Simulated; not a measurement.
**Run record: Ni**

System: Ni, an experimental structure (space group Fm-3m); the cell holds 1 atom. Source: COD entry 2100646; the sample's temperature and pressure aren't taken into account, and it need not be the stable phase.

All numbers below come from an electronic-structure code, DFT, PBE, PAW, plane waves, scalar-relativistic.

The input:

```yaml
crystal:
  lattice:
    - [0.0, 1.76255, 1.76255]
    - [1.76255, 0.0, 1.76255]
    - [1.76255, 1.76255, 0.0]
  atoms:
    - { symbol: Ni, position: [0.0, 0.0, 0.0], spin: 2.0 }
magnetization:
  spin_polarized: true
hamiltonian:
  xc: pbe
  pseudopotentials: { kind: paw }
basis:
  ecutwfc: 420
kpoints:
  mp_grid: { grid: [13, 13, 13] }
scf:
  occupations: { method: fermi_dirac, width: 0.05 }
  lower_state_search: "off"
  algorithm: density_mixing
  max_iter: 60
  mixing: { algorithm: anderson, ndim: 1, beta: 1.0, preconditioner: none }
output:
  forces: true
  stress: true
```

Launched as:
```sh
dft run input.yaml --threads 2 --pin off --max-ram 5120MiB --backend cpu --events-out ev --progress --plain --runs-dir out
```

Output (shortened):

```
Pseudopotentials: kind: paw
Pseudopotential: Ni, paw, valence charge 18, recommended cutoff 420 eV (normal), Ni.paw
Functional definition: PBE
Crystal: 1 atoms, lattice volume = 10.951 Å³
Basis set: ecut = 420 eV, 181 PW (Γ), exchange–correlation on 36×36×36 points (8 copies of the dense FFT grid, shifted against one another)
Bands: 14, of which v1, the nominal top of the filled ones, is band 9 counted from 1 (8 counted from 0)
Symmetry: 48 space group operations
Space group: Fm-3m (ITA 225), of the structure as read, at distance tolerance 2.2e-5 Å
Magnetic group: BNS 225.116 (UNI 1618), of the structure as read, at distance tolerance 2.2e-5 Å
k-points: 84 of 2197
Non-local potential: Ni, projectors of the file, l = 0: 3, l = 1: 2, l = 2: 3, l = 3: 1
Initial density: superposition of atomic densities (chi_scale 0.1, normalization cell)
Starting moments: Σ|m| = 2 μB on 1 of 1 site
Initial wavefunctions: pseudopotential atomic-orbital guess
Functional: x = pbe(κ = 0.804, μ = 0.2195149727645171), c = pbe(β = 0.06672455060314922)
iter 1 solved again at ethr=5.50e-5 eV; its pass at ethr=3.10e-3 eV (dr2=9.91e-3 eV) is discarded
SCF iter   1: F=—  HF=-5839.455070 eV  |F-HF|=—  |Δ(HF+E_count)|=         —  Δρ=1.25e-1 (↑1.14e-1 ↓1.25e-1)  dr2=9.62e-3  dr2_m=1.42e0  M=0.951 μB ∫|m|=1.053 μB  β_m=1.90  ethr=5.50e-5  ⟨swp⟩=1.0  Hψ=15954  notcnv=0
Mixer restart at iter 1: flushing history
spin-set hold released at iteration 1 (the charge has settled, or the pull on large starting moments outlasts its swing): the magnetisation degrees of freedom join the quasi-Newton model from the next iteration; the mixer history was flushed
SCF iter   2: F=—  HF=-5839.217619 eV  |F-HF|=—  |Δ(HF+E_count)|=   2.37e-1  Δρ=7.28e-2 (↑7.28e-2 ↓6.28e-2)  dr2=1.06e-2  dr2_m=4.60e-1  M=0.637 μB ∫|m|=0.860 μB  β_m=1.00  ethr=5.35e-5  ⟨swp⟩=2.8  Hψ=5723  notcnv=0
SCF iter   3: F=—  HF=-5839.734944 eV  |F-HF|=—  |Δ(HF+E_count)|=   5.17e-1  Δρ=2.25e-2 (↑2.25e-2 ↓4.88e-3)  dr2=4.61e-2  dr2_m=8.12e-3  M=0.648 μB ∫|m|=0.781 μB  β_m=4.00  ethr=5.35e-5  ⟨swp⟩=2.6  Hψ=4933  notcnv=0
SCF iter   4: F=—  HF=-5839.830897 eV  |F-HF|=—  |Δ(HF+E_count)|=   9.60e-2  Δρ=6.37e-2 (↑6.37e-2 ↓4.23e-2)  dr2=6.60e-1  dr2_m=1.46e-2  M=0.614 μB ∫|m|=0.662 μB  β_m=4.00  ethr=5.35e-5  ⟨swp⟩=3.2  Hψ=6334  notcnv=0  defer=32
SCF iter   5: F=—  HF=-5841.617377 eV  |F-HF|=—  |Δ(HF+E_count)|=    1.79e0  Δρ=2.06e-1 (↑2.06e-1 ↓1.87e-1)  dr2=9.06e0  dr2_m=4.22e-2  M=0.673 μB ∫|m|=0.846 μB  β_m=1.60  ethr=5.35e-5  ⟨swp⟩=4.4  Hψ=9091  notcnv=0  defer=75
SCF iter   6: F=—  HF=-5865.953342 eV  |F-HF|=—  |Δ(HF+E_count)|=    2.43e1  Δρ=7.52e-1 (↑5.22e-1 ↓7.52e-1)  dr2=9.25e1  dr2_m=1.50e0  M=0.000 μB ∫|m|=0.047 μB  β_m=1.00  ethr=5.35e-5  ⟨swp⟩=4.9  Hψ=10384  notcnv=0  defer=52
SCF iter   7: F=—  HF=-6058.135962 eV  |F-HF|=—  |Δ(HF+E_count)|=    1.92e2  Δρ=1.69e0 (↑1.69e0 ↓1.68e0)  dr2=6.76e2  dr2_m=3.01e-3  M=-0.003 μB ∫|m|=0.006 μB  β_m=1.00  ethr=5.35e-5  ⟨swp⟩=10.8  Hψ=18584  notcnv=0  defer=181
SCF iter   8: F=—  HF=-6622.958549 eV  |F-HF|=—  |Δ(HF+E_count)|=    5.65e2  Δρ=2.14e0 (↑2.14e0 ↓2.14e0)  dr2=9.94e2  dr2_m=1.08e-5  M=0.000 μB ∫|m|=0.000 μB  β_m=1.00  ethr=5.35e-5  ⟨swp⟩=10.0  Hψ=19112  notcnv=0  defer=133
[... 42 iterations left out ...]
SCF iter  51: F=—  HF=-6936.563684 eV  |F-HF|=—  |Δ(HF+E_count)|=    6.02e2  Δρ=3.00e0 (↑3.00e0 ↓3.00e0)  dr2=1.93e3  dr2_m=2.32e-10  M=0.000 μB ∫|m|=0.000 μB  β_m=1.00  ethr=5.35e-5  ⟨swp⟩=12.0  Hψ=24644  notcnv=0  defer=176
SCF iter  52: F=—  HF=-7538.316908 eV  |F-HF|=—  |Δ(HF+E_count)|=    6.02e2  Δρ=3.00e0 (↑3.00e0 ↓3.00e0)  dr2=1.93e3  dr2_m=2.30e-10  M=0.000 μB ∫|m|=0.000 μB  β_m=1.00  ethr=5.35e-5  ⟨swp⟩=9.1  Hψ=15141  notcnv=0  defer=144
SCF iter  53: F=—  HF=-6936.563567 eV  |F-HF|=—  |Δ(HF+E_count)|=    6.02e2  Δρ=3.00e0 (↑3.00e0 ↓3.00e0)  dr2=1.93e3  dr2_m=2.32e-10  M=0.000 μB ∫|m|=0.000 μB  β_m=1.00  ethr=5.35e-5  ⟨swp⟩=12.0  Hψ=24633  notcnv=0  defer=172
SCF iter  54: F=—  HF=-7538.317179 eV  |F-HF|=—  |Δ(HF+E_count)|=    6.02e2  Δρ=3.00e0 (↑3.00e0 ↓3.00e0)  dr2=1.93e3  dr2_m=2.40e-10  M=0.000 μB ∫|m|=0.000 μB  β_m=1.00  ethr=5.35e-5  ⟨swp⟩=9.1  Hψ=15037  notcnv=0  defer=143
SCF iter  55: F=—  HF=-6936.563516 eV  |F-HF|=—  |Δ(HF+E_count)|=    6.02e2  Δρ=3.00e0 (↑3.00e0 ↓3.00e0)  dr2=1.93e3  dr2_m=1.40e-10  M=0.000 μB ∫|m|=0.000 μB  β_m=1.00  ethr=5.35e-5  ⟨swp⟩=12.0  Hψ=24618  notcnv=0  defer=169
SCF iter  56: F=—  HF=-7538.317895 eV  |F-HF|=—  |Δ(HF+E_count)|=    6.02e2  Δρ=3.00e0 (↑3.00e0 ↓3.00e0)  dr2=1.93e3  dr2_m=1.45e-10  M=0.000 μB ∫|m|=0.000 μB  β_m=1.00  ethr=5.35e-5  ⟨swp⟩=9.1  Hψ=15044  notcnv=0  defer=143
SCF iter  57: F=—  HF=-6936.563761 eV  |F-HF|=—  |Δ(HF+E_count)|=    6.02e2  Δρ=3.00e0 (↑3.00e0 ↓3.00e0)  dr2=1.93e3  dr2_m=2.03e-10  M=0.000 μB ∫|m|=0.000 μB  β_m=1.00  ethr=5.35e-5  ⟨swp⟩=12.0  Hψ=24500  notcnv=0  defer=170
SCF iter  58: F=—  HF=-7538.318307 eV  |F-HF|=—  |Δ(HF+E_count)|=    6.02e2  Δρ=3.00e0 (↑3.00e0 ↓3.00e0)  dr2=1.93e3  dr2_m=2.04e-10  M=0.000 μB ∫|m|=0.000 μB  β_m=1.00  ethr=5.35e-5  ⟨swp⟩=1.1  Hψ=18184  notcnv=0
SCF iter  59: F=—  HF=-6936.562919 eV  |F-HF|=—  |Δ(HF+E_count)|=    6.02e2  Δρ=3.00e0 (↑3.00e0 ↓3.00e0)  dr2=1.93e3  dr2_m=3.43e-12  M=0.000 μB ∫|m|=0.000 μB  β_m=1.00  ethr=5.35e-5  ⟨swp⟩=20.2  Hψ=73024  notcnv=0
SCF iter  60: F=—  HF=-7538.297027 eV  |F-HF|=—  |Δ(HF+E_count)|=    6.02e2  Δρ=3.00e0 (↑3.00e0 ↓3.00e0)  dr2=1.93e3  dr2_m=3.60e-12  M=0.000 μB ∫|m|=0.000 μB  β_m=1.00  ethr=5.35e-5  ⟨swp⟩=1.2  Hψ=29507  notcnv=0
Error: did not converge after 60 iterations: dr2 = 1.93e3 (threshold 1.00e-7), under the density mixer `anderson` [...]
```

A small moment in a metal is sensitive to the mesh and the smearing. With one magnetic atom in the cell its copies can only be parallel; orders in a larger cell may lie lower. Only one magnetic start was run, with no search, so the state need not be the lowest.

The run took 17 s on 2 threads of Intel(R) Xeon(R) Platinum 8488C (Sapphire Rapids), with other jobs on the host, peak memory 0.26 GiB.
